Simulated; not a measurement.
Runs of the program on VSe2. It takes space group P-3m1 (No. 164, trigonal). The conventional cell has a = 3.355 Å, b = 3.355 Å, c = 6.134 Å, α = 90.00°, β = 90.00°, γ = 120.00°. Around Se (site symmetry 3m) lie 3 V at 2.47 Å. V (site symmetry -3m) has 6 Se at 2.47 Å as nearest neighbours.

| task | level | cell | k mesh | atoms under strain | gap on the mesh (eV) | pressure (GPa) | moment (μB) | relaxed volume (Å³/atom) |
| --- | --- | --- | --- | --- | --- | --- | --- | --- |
| phonons | PBEsol | as given | 7 × 7 × 4 | - | none | - | 0.60 | - |
| relaxation of cell and atoms | BLYP+D3(BJ) | relaxed | 9 × 9 × 5 | - | - | 0.0 | 0.67 | 18.82 |
| elastic constants | PBEsol | as given | 7 × 7 × 4 | relaxed | none | -2.3 | 0.60 | - |
| relaxation of cell and atoms | BLYP+D4 | relaxed | 9 × 9 × 5 | - | none | 0.0 | (b) | 19.89 |
| relaxation of cell and atoms | revPBE+D4 | relaxed | 9 × 9 × 5 | - | - | 0.0 | 0.64 | (a) |

Alike in all rows: potentials or basis built-in PAW; spin collinear, ferromagnetic start; cutoff (eV) 420; smearing fermi-dirac 0.05 eV.

Q: Estimate the missing entries.

A: (a) 18.80; (b) 0.73.

Caveats: the PAW data sets come from PBE, with cores solved anew for the run's functional, which leaves a small shift of forces and pressure; the plane-wave basis is chosen anew once the cell has moved, so the energies of steps on either side of that aren't comparable (some runs); this functional lacks dispersion, which binds the layers, so the pressure and a relaxed spacing across them are unreliable (some runs); elastic constants of metals need much finer meshes, so these are rough (some runs).

A k mesh can miss the band edges, and the runs leave out spin-orbit coupling on Se.

A gap of «none» marks a metal or a gap under the smearing width.

Runs at the PBE level aren't shown here.

Wall time of the runs: BLYP+D3(BJ) cell relaxation (3 atoms), 21 s; revPBE+D4 cell relaxation (3 atoms), 22 s; BLYP+D4 cell relaxation (3 atoms), 23 s; PBEsol phonon run, 34 s; PBEsol elastic-constant run (3 atoms), 83 s. They ran on 2 threads of AMD EPYC 7R13 (Zen 3) or Intel Xeon 6975P-C (Granite Rapids). Launch command: `dft run input.yaml --threads 2 --pin off --max-ram 5632MiB --backend cpu --events-out ev --progress --plain --runs-dir out`. Each time covers all that its run computed. The hosts were shared with other jobs. The program was a development build.
